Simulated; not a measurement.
Here is a calculation.

input.yaml

```yaml
crystal:
  lattice:
    - [3.76020271, 0.0, 0.0]
    - [-1.880101355, 3.2564310702, 0.0]
    - [0.0, 0.0, 6.36402501]
  atoms:
    - { symbol: Sn, position: [0.3333333333, 0.6666666667, 0.00764606] }
    - { symbol: Se, position: [0.0, 0.0, 0.7577104] }
    - { symbol: S, position: [0.6666666667, 0.3333333333, 0.23464454] }
hamiltonian:
  xc: pbesol
  pseudopotentials: { kind: paw }
kpoints:
  mp_grid: { grid: [8, 8, 4] }
scf:
  occupations: { method: fixed }
phonons:
  method: dfpt
  dielectric: true
  rigid_motions: translations
```

Potentials or basis: built-in PAW.

Run with:

```sh
$ dft run input.yaml --threads 2 --pin off --max-ram 5632MiB --backend cpu --events-out ev --progress --plain --runs-dir out
```

(1) What does it give for the highest phonon frequency at Γ, LO-TO splitting left out?

(2) What does it give for the band gap on the k mesh?

Results:

(1) 308 cm⁻¹.

(2) 0.93 eV, indirect (least direct gap 1.32 eV).

Caveat: spin-orbit coupling is left out, which moves the levels of the heavy elements.

Run time: the PBEsol phonon run behind this took 4.5 min of wall time on 2 threads of AMD EPYC 7R43 (Zen 3), with a peak memory of 2.3 GiB. The host was shared, so the time is rough. The program was a development build.
